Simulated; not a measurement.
# MnGa4: tests of the settings

The task here is to estimate one member of a computed series from the others.

Computed with an electronic-structure code (DFT PBE, scalar-relativistic, plane waves, PAW, unless a step's input says otherwise).

1 further run of the same task is left out (set aside as unsound or not needed).

### The structure to begin with

The structure is cubic, space group Im-3m (No. 229). Conventional cell: a = 5.544 Å, b = 5.544 Å, c = 5.544 Å, α = 90.00°, β = 90.00°, γ = 90.00°. Mn (site symmetry m-3m) is surrounded by 8 Ga at 2.40 Å. Around Ga (site symmetry -3m) lie 2 Mn at 2.40 Å.

As a file:

```
CELL_PARAMETERS angstrom
-2.77186 2.77186 2.77186
2.77186 -2.77186 2.77186
2.77186 2.77186 -2.77186
ATOMIC_POSITIONS crystal
Mn 0.00000 0.00000 0.00000
Ga 0.00000 0.00000 0.50000
Ga 0.00000 0.50000 0.00000
Ga 0.50000 0.00000 0.00000
Ga 0.50000 0.50000 0.50000
```

Source of the structure: the Materials Project (structure only). It is taken as it stands there.

### The base run, which the others are set against

Input file input.yaml:

```yaml
crystal:
  lattice:
    - [-2.77186439, 2.77186439, 2.77186439]
    - [2.77186439, -2.77186439, 2.77186439]
    - [2.77186439, 2.77186439, -2.77186439]
  atoms:
    - { symbol: Mn, position: [0.0, 0.0, 0.0], spin: 0.63 }
    - { symbol: Ga, position: [0.0, 0.0, 0.5] }
    - { symbol: Ga, position: [0.0, 0.5, 0.0] }
    - { symbol: Ga, position: [0.5, 0.0, 0.0] }
    - { symbol: Ga, position: [0.5, 0.5, 0.5] }
basis:
  ecutwfc: 420
kpoints:
  mp_grid: { grid: [10, 10, 10] }
hamiltonian:
  xc: pbe
scf:
  occupations: { method: gaussian, width: 0.1 }
output:
  forces: true
  stress: true
  eigenvalues: true
  populations: true
magnetization:
  spin_polarized: true
```

It was run beforehand and gave: -3806.3477 eV/atom at zero smearing, pressure 2.78 GPa, largest force 0.000 eV/Å, no gap on the mesh, site moments Mn +0.63 μB, in 13 SCF cycles and 18 s.

Set-up of the first run:

Input file input.yaml:

```yaml
crystal:
  lattice:
    - [-2.77186439, 2.77186439, 2.77186439]
    - [2.77186439, -2.77186439, 2.77186439]
    - [2.77186439, 2.77186439, -2.77186439]
  atoms:
    - { symbol: Mn, position: [0.0, 0.0, 0.0], spin: 0.69 }
    - { symbol: Ga, position: [0.0, 0.0, 0.5] }
    - { symbol: Ga, position: [0.0, 0.5, 0.0] }
    - { symbol: Ga, position: [0.5, 0.0, 0.0] }
    - { symbol: Ga, position: [0.5, 0.5, 0.5] }
basis:
  ecutwfc: 150
kpoints:
  mp_grid: { grid: [10, 10, 10] }
hamiltonian:
  xc: pbe
scf:
  occupations: { method: gaussian, width: 0.1 }
output:
  forces: true
  stress: true
  eigenvalues: true
  populations: true
magnetization:
  spin_polarized: true
```

Started as:

```console
> dft run input.yaml --threads 1 --pin off --max-ram 2560MiB --backend cpu --events-out ev --progress --plain --runs-dir out
```

Steps of the session up to this table: Plane-wave cutoff: 150 eV; Plane-wave cutoff: 200 eV; Plane-wave cutoff: 250 eV; Plane-wave cutoff set to 300 eV; Plane-wave cutoff set to 350 eV; Plane-wave cutoff: 380 eV; Plane-wave cutoff: 460 eV; Plane-wave cutoff set to 520 eV; Plane-wave cutoff: 600 eV; Plane-wave cutoff: 700 eV; Plane-wave cutoff: 850 eV.

One table of the session follows, with a row left open; its other results are not shown here.

| cutoff (eV) | ΔE (meV/atom) | pressure (GPa) | cell moment (μB) |
| --- | --- | --- | --- |
| 150 | 40669 | 10.84 | 0.00 |
| 200 | 8379 | 1.47 | 0.70 |
| 250 | 1323 | 4.77 | 0.60 |
| 300 | 137 | 3.29 | 0.58 |
| 350 | 8.77 | 2.91 | 0.58 |
| 380 | ? | ? | ? |
| 420 | 1.64 | 2.78 | 0.58 |
| 460 | 0.86 | 2.78 | 0.58 |
| 520 | 0.25 | 2.79 | 0.58 |
| 600 | 0.12 | 2.78 | 0.58 |
| 700 | 0.04 | 2.78 | 0.58 |
| 850 | 0.00 | 2.78 | 0.58 |

Q: Estimate the row for cutoff (eV) = 380 from the others.

Worked estimate for «ΔE (meV/atom)». A straight line through the neighbours (350, 8.77) and (420, 1.64) gives 8.77 + (1.64 − 8.77) × (380 − 350) / (420 − 350) = 5.71; a parabola fitted to 4 rows on both sides gives -7.47.

**Answer.** ΔE (meV/atom): 2.68; pressure (GPa): 2.80; cell moment (μB): 0.58. In «ΔE (meV/atom)» the line misses by +3.03 and the parabola by -10.15. Between these rows the values bend or scatter more than so simple an estimate can follow.

To keep in mind: The settings are coarse, so take the values as rough. Warnings in the runs' records: cutoff below recommended, seeded moment not kept.

Run times: 12 of the runs behind this (PBE single point; inputs of 5 atoms) took 5.9 to 47 s of wall time each (median 18 s), on one thread of Arm Neoverse V1 or Intel Xeon 6975P-C (Granite Rapids). The hosts were shared, so the times are rough. The program was a development build.
